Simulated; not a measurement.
**LiPb: enthalpy against pressure**

LiPb, Pm-3m, a = 3.545 Å. The structure is a COD entry; whether it is the stable form wasn't checked. The program: r2SCAN, PAW, 500 eV, Γ-centred 12×12×12 mesh on 2 atoms, Gaussian smearing 0.10 eV; no spin polarisation. Cell and atoms are relaxed at each pressure, and no other structure is tried, so the rows at high pressure may lie past a change of phase. y is the enthalpy over the state at zero pressure; there V0 = 22.275 Å³/atom. The pressures are the targets, met within 0.03 GPa.

| P (GPa) | y (eV/atom) |
| --- | --- |
| -3.0 | -0.4379 |
| 0.0 | 0.0000 |
| 3.0 | 0.4017 |
| 8.0 | ? |
| 15.0 | 1.7984 |
| 30.0 | 3.3180 |
| 60.0 | 5.9579 |

Question: Fit y = c1 P + c2 P² + c3 P³ to the other rows, say what c1 and c2 mean, and predict the missing value.

Answer: Least squares on the rows shown. y = 0.13506 P − 0.0010496 P² + 7.5626×10⁻⁶ P³. Since dH/dP = V, c1 is V0: 0.13506 eV/GPa × 160.2 = 21.637 Å³ against 22.275; c2 = −V0/(2B0) gives B0 = 64 GPa, where a Birch–Murnaghan fit to the volumes of the same runs (not shown) gives 35 GPa: a cubic over this range folds the higher terms into c2. Above P = −c2/(3 c3) = 46 GPa the cubic's slope, the volume, would rise with pressure, so the form fails there. At P = 8.0 the fit asked for gives 1.0172 eV/atom. The run gave 1.0192 eV/atom, so the fit is 0.0020 eV/atom too low, within the rms miss on the fitted rows (0.0134 eV/atom).

The mesh isn't the same in all rows (12×12×12, 14×14×14). Spin–orbit coupling is left out, which can shift energies with elements as heavy as these.

Cost: 7 of the runs behind this (inputs of 2 atoms) took 24 to 38 s of wall time each (median 29 s), on one thread of Arm Neoverse V2. For example: r2SCAN cell relaxation, 29 s. Launch command: `dft run input.yaml --threads 1 --pin off --max-ram 2560MiB --backend cpu --events-out ev --progress --plain --runs-dir out`. The hosts were shared with other jobs. The program was a development build.
